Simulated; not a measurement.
The following input was run with an electronic-structure code.

```yaml
crystal:
  lattice:
    - [-2.0899958672, 2.0899958672, 4.0755780794]
    - [2.0899958672, -2.0899958672, 4.0755780794]
    - [2.0899958672, 2.0899958672, -4.0755780794]
  atoms:
    - { symbol: Pd, position: [0.0, 0.0, 0.0] }
    - { symbol: Au, position: [0.75, 0.25, 0.5] }
    - { symbol: Au, position: [0.25, 0.75, 0.5] }
    - { symbol: Au, position: [0.5, 0.5, 0.0] }
basis:
  ecutwfc: 500
kpoints:
  mp_grid: { grid: [14, 14, 14] }
hamiltonian:
  xc: r2scan
scf:
  occupations: { method: gaussian, width: 0.1 }
output:
  forces: true
  stress: true
  eigenvalues: true
  populations: true
```

It can be run as
```bash
dft run input.yaml --threads 1 --pin off --backend cpu --events-out ev --progress --plain --runs-dir out  # memory cap (--max-ram) not shown
```

Method: DFT r2SCAN, scalar-relativistic, plane waves, PAW.

Part of what the program printed, abridged:

```
Pseudopotentials: kind: paw
Pseudopotential: Pd, paw, valence charge 18, recommended cutoff 500 eV (meta_gga)
Pseudopotential: Au, paw, valence charge 19, recommended cutoff 500 eV (meta_gga)
Functional definition: r2SCAN
Crystal: 4 atoms, lattice volume = 71.210 Å³
Basis set: ecut = 500 eV, 1815 PW (Γ), exchange–correlation on 160×160×160 points (64 copies of the dense FFT grid, shifted against one another)
Bands: 45, of which v1, the nominal top of the filled ones, is band 38 counted from 1 (37 counted from 0)
Symmetry: 16 space group operations
Space group: I4/mmm (ITA 139), of the structure as read, at distance tolerance 4.1e-5 Å
k-points: 244 of 2744
Initial density: superposition of atomic densities (neutral atoms: chi_scale 0, normalization atom), corrected by the library's trained network
Initial wavefunctions: pseudopotential atomic-orbital guess
Functional: x = r2scan, c = r2scan; τ floored in thin density (d = 2e-4 eV/Å³)
SCF iter   1: F=—  HF=-46476.570350 eV  |F-HF|=—  |Δ(HF+E_count)|=         —  Δρ=1.69e-2  dr2=1.98e-1  dr2_τ=1.41e-2  ethr=1.77e-3  ⟨swp⟩=6.0  Hψ=39772  notcnv=0  defer=75
SCF iter   2: F=—  HF=-46476.540355 eV  |F-HF|=—  |Δ(HF+E_count)|=   3.00e-2  Δρ=6.72e-3  dr2=2.42e-2  dr2_τ=4.89e-3  ethr=2.64e-4  ⟨swp⟩=2.5  Hψ=17505  notcnv=0  defer=155
SCF iter   3: F=—  HF=-46476.543110 eV  |F-HF|=—  |Δ(HF+E_count)|=   2.75e-3  Δρ=3.30e-3  dr2=8.50e-3  dr2_τ=6.76e-4  ethr=3.23e-5  ⟨swp⟩=2.5  Hψ=16100  notcnv=0  defer=155
SCF iter   4: F=—  HF=-46476.542827 eV  |F-HF|=—  |Δ(HF+E_count)|=   2.84e-4  Δρ=1.24e-3  dr2=8.18e-4  dr2_τ=1.12e-4  ethr=1.13e-5  ⟨swp⟩=2.0  Hψ=11719  notcnv=0  defer=155
SCF iter   5: F=—  HF=-46476.543198 eV  |F-HF|=—  |Δ(HF+E_count)|=   3.72e-4  Δρ=4.54e-4  dr2=9.86e-5  dr2_τ=9.02e-6  ethr=1.09e-6  ⟨swp⟩=2.0  Hψ=15069  notcnv=0  defer=155
SCF iter   6: F=—  HF=-46476.543272 eV  |F-HF|=—  |Δ(HF+E_count)|=   7.35e-5  Δρ=1.33e-4  dr2=1.49e-5  dr2_τ=8.17e-7  ethr=1.31e-7  ⟨swp⟩=2.0  Hψ=15732  notcnv=0  defer=155
SCF iter   7: F=—  HF=-46476.543274 eV  |F-HF|=—  |Δ(HF+E_count)|=   2.56e-6  Δρ=2.43e-5  dr2=3.92e-7  dr2_τ=5.87e-8  ethr=1.99e-8  ⟨swp⟩=2.0  Hψ=15594  notcnv=0  defer=155
SCF iter   8: F=—  HF=-46476.543275 eV  |F-HF|=—  |Δ(HF+E_count)|=   3.22e-7  Δρ=1.32e-5  dr2=1.48e-7  dr2_τ=1.04e-8  ethr=1.33e-10  ⟨swp⟩=9.0  Hψ=50818  notcnv=0
SCF iter   9: F=-46476.543275 eV  HF=-46476.543275 eV  |F-HF|=2.68e-9  |Δ(HF+E_count)|=   3.97e-8  Δρ=4.39e-6  dr2=1.39e-8  dr2_τ=8.05e-10  ethr=1.33e-10  ⟨swp⟩=4.3  Hψ=36580  notcnv=0
SCF 1 converged in 9 iterations: F = -46476.543275 eV  dr2 = 1.39e-8
SCF converged after 9 iterations
Free energy (F): -46476.543275 eV
Harris-Foulkes:  -46476.543275 eV  (|F-HF|=2.68e-9)
Internal energy: -46476.537594 eV  (E = F + TS)
E sigma→0 (E₀):  -46476.540434 eV
Entropy (-TS):   -0.005681 eV (-1.420 meV/atom)
Fermi energy:    18.083077 eV
--- Per-component energies (eV) ---
  E_band       = -958.897429
  E_kinetic    = 2328.118231
  E_local      = -7349.379002  (includes V_loc(G=0)·N_el)
  E_nonlocal   = 446.931080
  E_hartree    = 3079.866726
  E_xc         = -812.028122
  E_vxc        = -1148.834806  (∫ρ·V_xc dr)
  E_paw        = -32966.700246  (= ΣΔE_a)
  E_vpaw       = -1475.168630  (= ΣTr[D̂ρ^β])
  E_aug_tail   = 0.002111  (compensation charges beyond the density's cutoff)
  E_vtau       = 79.688878  (kinetic-family band-sum trace: ∫τ·v_τ [+ j·A + Jᵃ·Aᵃ] dr)
  E_ewald      = -11202.367314
  E_core_change = -0.981058  (= ΣΔE_core)
  E_smearing   = -0.005681  (= −TS)
--- Forces (eV/Å), atoms counted from 1 ---
  atom   1  Pd     0.00000000     0.00000000     0.00000000
  atom   2  Au     0.00000000     0.00000000     0.00000000
  atom   3  Au     0.00000000     0.00000000     0.00000000
  atom   4  Au     0.00000000     0.00000000     0.00000000
--- Stress (GPa, compression-positive) ---
       -7.667289       0.000000       0.000000
        0.000000      -7.667289       0.000000
        0.000000       0.000000      -8.100571
  P = ⅓ Tr σ = -7.8117 GPa (-78.117 kbar)
--- Band table (eV; the first three rows and the last of 244) ---
  k-point 0: bands = ["-89.0922", "-89.0657", "-89.0608", "-67.7998", "-40.0286", "-39.9725", "-39.9725", "-39.9564", "-39.9564", "-39.9208", "-39.8870", "-39.8756", "-39.8756", "-32.7306", "-32.7306", "-32.7196", "9.4808", "11.9604", "12.1374", "12.6708", "13.2940", "13.3946", "13.3946", "13.4846", "13.4846", "14.2942", "14.6318", "14.6318", "15.0673", "15.1650", "15.4023", "16.5041", "16.5685", "16.9531", "17.2215", "17.2215", "17.5141", "20.4561", "23.0219", "23.8168", "24.9630", "24.9630", "25.5563", "25.5563", "26.4671"]
  k-point 1: bands = ["-89.0921", "-89.0656", "-89.0610", "-67.7998", "-40.0288", "-39.9717", "-39.9680", "-39.9596", "-39.9566", "-39.9180", "-39.8876", "-39.8800", "-39.8753", "-32.7308", "-32.7306", "-32.7196", "9.5941", "12.0239", "12.1999", "12.7235", "13.2766", "13.3100", "13.4334", "13.5019", "13.5230", "14.3367", "14.5545", "14.6228", "15.0934", "15.1665", "15.3619", "16.4108", "16.5712", "16.8847", "16.9518", "17.1972", "17.4205", "20.8650", "22.5116", "23.3837", "24.4168", "24.8457", "25.6411", "25.8826", "27.0107"]
  k-point 2: bands = ["-89.0919", "-89.0654", "-89.0614", "-67.7998", "-40.0296", "-39.9689", "-39.9670", "-39.9574", "-39.9553", "-39.9117", "-39.8923", "-39.8896", "-39.8744", "-32.7311", "-32.7307", "-32.7196", "9.9239", "12.1725", "12.4112", "12.8692", "13.0859", "13.2448", "13.3192", "13.5413", "13.8021", "14.4424", "14.4669", "14.6089", "15.0162", "15.1551", "15.2506", "16.2412", "16.4153", "16.5567", "16.7058", "17.1235", "17.2186", "21.8264", "21.9157", "22.7650", "23.3183", "23.6053", "25.3258", "27.3294", "27.6307"]
  k-point 243: bands = ["-89.0911", "-89.0668", "-89.0608", "-67.7998", "-40.0031", "-40.0031", "-39.9799", "-39.9367", "-39.9198", "-39.9135", "-39.9135", "-39.8879", "-39.8879", "-32.7304", "-32.7304", "-32.7207", "11.4543", "11.7307", "12.0555", "12.1409", "12.1409", "12.4125", "12.7266", "13.5451", "14.6018", "14.8760", "14.8760", "15.2226", "15.5693", "15.5693", "15.5896", "16.0389", "16.5019", "16.9959", "17.1736", "17.3738", "17.3738", "17.4972", "20.0254", "20.0254", "23.9315", "25.6060", "29.2332", "29.3636", "29.3636"]
--- Löwdin populations: 4 sites ---
  site symbol q [e]
     0     Pd     17.4952
     1     Au     18.9588
     2     Au     18.9588
     3     Au     18.9340
  spilling = 0.008711 (of n_electrons = 75.000000)
```

Self-consistency was reached.

Spin–orbit coupling is left out, which can shift energies with elements as heavy as these.

Time and hardware: the r2SCAN single point behind this (4 atoms in its input) took 49 s (wall time) on one thread (processor not recorded). The program was a development build.
